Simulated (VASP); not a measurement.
**TcNi under changes of volume**

One of the cells (13.071 Å³/atom); the others are scaled copies at fixed shape and fractional positions:

```
Tc Ni
1.0
     2.67174    0.00000    0.00000
    -1.33587    2.31380    0.00000
     0.00000    0.00000    4.22874
Tc Ni
1 1
Direct
  0.66667 0.33333 0.00000
  0.00000 0.00000 0.50000
```

The cell comes from a database or a generator and needn't be the stable form of this composition.

- Program: VASP 6.6.1
- Functional: r2SCAN
- Potentials or basis: VASP PAW PBE potentials, release 64 (Tc_pv, Ni)
- Cutoff: 520 eV
- k mesh: 11 × 11 × 6
- Occupations: fermi-dirac, width 0.05 eV
- Spin: collinear spin, ferromagnetic start
- Starting moments: [0.0, 1.0] μB

```csv
volume (Å³/atom),energy over the lowest point (meV/atom),pressure (GPa),moment (μB per cell)
12.046,?,?,?
12.302,2.11,4.1,0.33
12.558,0.00,-1.7,0.34
13.071,20.92,-11.3,0.36
13.327,42.15,-15.4,0.38
13.583,69.52,-19.0,0.39
```

Problem. What does the run at 12.046 Å³/atom give?

Solution. Energy over the lowest point 13.98 meV/atom; pressure 10.4 GPa; moment 0.32 μB per cell.

Worked out: A Birch-Murnaghan fit of order 3 (a polynomial in V^(-2/3)) to the other rows has its minimum at 12.49 Å³/atom with B0 = V·E''(V) = 273 GPa and B' = 4.6 at fixed shape and positions, which overstates the stiffness. It gives 13.95 meV/atom at 12.046 Å³/atom, against the run's 13.98, and -dE/dV = 10.7 GPa, against 10.4. A straight line through the other rows of the moment, of slope 0.0476 μB per Å³/atom, extrapolates to 0.32 μB, against the run's 0.32.

Energies are extrapolated to zero smearing.

Caveats: the PAW data sets were made with another functional, which shifts forces and pressure a little.

Cost: 5 timed runs behind this (r2SCAN equation of state; inputs of 2 atoms) took 85 s to 1.8 min of wall time each (median 92 s), on one MPI rank of Intel Xeon 6975P-C (Granite Rapids). Launch command: `mpirun -np 1 vasp_std > vasp.out`. The hosts were shared, so the times are rough.
